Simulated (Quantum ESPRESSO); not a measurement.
## MnRh: relaxation of cell and atoms with PBEsol

Crystal: MnRh.

```
CELL_PARAMETERS angstrom
3.04400 0.00000 0.00000
0.00000 3.04400 0.00000
0.00000 0.00000 3.04400
ATOMIC_POSITIONS crystal
Rh 0.50000 0.50000 0.50000
Mn 0.00000 0.00000 0.00000
```

```
Program             : Quantum ESPRESSO 7.5
Task                : relaxation of cell and atoms
Functional          : PBEsol
Potentials or basis : GBRV 1.5 PBEsol
Cutoff              : 707 eV
Density cutoff      : 5633 eV
k mesh              : 9 × 9 × 9
Occupations         : fermi-dirac, width 0.05 eV
Spin                : collinear spin, ferromagnetic start
Starting moments    : [0.6, 4.0] μB
Target pressure     : 20 GPa
Mixing beta         : 0.3
Most SCF iterations : 120
SCF threshold       : 4e-10 Ry
Most ionic steps    : 40
Forc conv thr       : 0.0004 Ry/bohr
Etot conv thr       : 1e-05 Ry
Ion dynamics        : bfgs
Cell dynamics       : bfgs
Press conv thr      : 0.3 kbar
```

| Item | Value |
| --- | --- |
| Relaxed volume | 12.32 Å³/atom |
| Relaxed cell | a = 2.910 Å, b = 2.910 Å, c = 2.910 Å, α = 90.00°, β = 90.00°, γ = 90.00° |
| Space group after relaxing (to 0.05 Å) | Pm-3m (No. 221) |
| Energy change on relaxing (the enthalpy is what falls) | +35.2 meV/atom |
| Ionic steps | 5 |
| Pressure after relaxing | 19.9 GPa |
| Band gap on the k mesh | none (metal or under the smearing width) |
| Net moment | 3.93 μB per cell |
| Absolute moment | 3.96 μB per cell |
| Site moments | Rh +0.59; Mn +3.19 μB |
| Valence electrons inside the program's atomic spheres | Rh 12.74; Mn 13.37 |

The path:
| step | energy change (eV) | largest force (eV/Å) | pressure (GPa) | volume (Å³) |
| --- | --- | --- | --- | --- |
| 1 | 0.0000 | 0.0000 | -9.98 | 28.21 |
| 2 | 0.1487 | 0.0000 | 26.81 | 24.11 |
| 3 | 0.0549 | 0.0000 | 18.46 | 24.78 |
| 4 | 0.0700 | 0.0000 | 19.97 | 24.65 |
| 5 | 0.0703 | 0.0000 | 20.00 | 24.65 |

Final structure:
```
Rh Mn
1.0
     2.91024    0.00000    0.00000
     0.00000    2.91024    0.00000
     0.00000    0.00000    2.91024
Rh Mn
1 1
Direct
  0.50000 0.50000 0.50000
  0.00000 0.00000 0.00000
```

Levels at points of the mesh, in eV from the Fermi level:
Spin up:
```tsv
k point	band 13	band 14	band 15	band 16	band 17	band 18	band 19	band 20	band 21	band 22
(0.00, 0.00, 0.00)	-3.14	-1.18	-1.18	0.40	0.40	0.40	9.21	9.21	9.21	17.15
```
Spin down:
| k point | band 10 | band 11 | band 12 | band 13 | band 14 | band 15 | band 16 | band 17 |
| --- | --- | --- | --- | --- | --- | --- | --- | --- |
| (0.00, 0.00, 0.00) | -5.38 | -1.96 | -1.96 | -1.96 | 1.41 | 1.41 | 2.65 | 2.65 |

It took 2.3 min on 2 MPI ranks on Arm Neoverse V1 (shared host), peak memory 0.32 GiB a rank.
